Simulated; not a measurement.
# CdTe with iodine replacing Te, one structure, two calculations

Cell: a supercell of CdTe (zinc blende type, F-43m) built from a COD entry, with the ions relaxed around the defect (PBE).

Space group F-43m (No. 216); a = 19.2300 Å.

```
site  Wyckoff  site symmetry       x       y       z
 Cd1      16e            .3m  0.4105  0.0895  0.4105
 Cd3      24g           2.mm  0.7500  0.0833  0.7500
 Cd5      48h            ..m  0.7517  0.9171  0.5829
Cd14       4d           -43m  0.7500  0.7500  0.7500
Cd18      16e            .3m  0.0839  0.5839  0.9161
   I       4a           -43m  0.5000  0.0000  0.5000
Te29      48h            ..m  0.6671  0.9982  0.6671
Te32      16e            .3m  0.8332  0.8332  0.6668
Te36      16e            .3m  0.1669  0.6669  0.8331
Te42      24f           2.mm  0.0000  0.6657  0.0000
```

One atom of each set is listed; the run and its k-mesh use a cell of 54 atoms with edges of 13.60, 13.60, 13.60 Å.

First run. Method: Kohn–Sham DFT, PBE, plane waves and PAW, scalar-relativistic, 420 eV cutoff, Γ-centred 2×2×2 k-points, Fermi–Dirac smearing 0.01 eV, cell charge +1.

```tsv
site	V_zz (10²¹ V/m²)	η
Cd1	12.92	0.00
Cd3	0.64	0.29
Cd5	-1.12	0.82
Cd18	-0.55	0.00
I	0.00	–
Te29	4.14	0.05
Te32	0.042	0.00
Te36	-0.50	0.00
Te42	1.08	0.22
```

Second run. The same atoms and settings, except that the functional is r2SCAN and the cutoff is 500 eV.

(1) Given the first result, estimate the second.

## Answers

(1) 

```csv
site,V_zz,η,change of V_zz
Cd1,13.91,0.00,+0.99
Cd3,0.69,0.28,+0.05
Cd5,-1.21,0.82,-0.09
Cd18,-0.58,0.00,-0.03
I,0.00,–,0.00
Te29,4.11,0.07,-0.03
Te32,0.028,0.00,-0.01
Te36,-0.55,0.00,-0.05
Te42,1.04,0.24,-0.04
```

The largest change of V_zz is on Cd1, from 12.92 to 13.91. In per cent, |V_zz| changes by +6 to +9 on Cd, -4 to -1 on Te (all sites that start above 0.5). Other sites without a gradient aren't listed.

The defect repeats with the cell of 54 atoms, so it feels its images: sites between two images don't show the values beside a lone defect, and zeros or small values of η there can come from the images' arrangement. The relaxation keeps the site symmetry -43m of the start, so the impurity can't leave its site; a start off the site could end lower. A uniform background compensates the cell's charge. Without spin–orbit coupling the gradients at and beside I and Te can be off by some per cent, at some sites by more.
For the first run: With a gap of 0.9 eV on this mesh, small gradients can still move by 0.1 × 10²¹ V/m² or more as the k-mesh gets denser.

Run times: of two timed runs behind this (inputs of 54 atoms), the shorter took 6.2 min of wall time and the longer 10 min, on 4 threads of Intel Xeon at 2.5 GHz (Skylake/Cascade Lake). Launch command: `dft run input.yaml --threads 4 --pin off --max-ram 10240MiB --backend cpu --events-out ev --progress --plain --runs-dir out`. The hosts were shared, and the program was a development build.
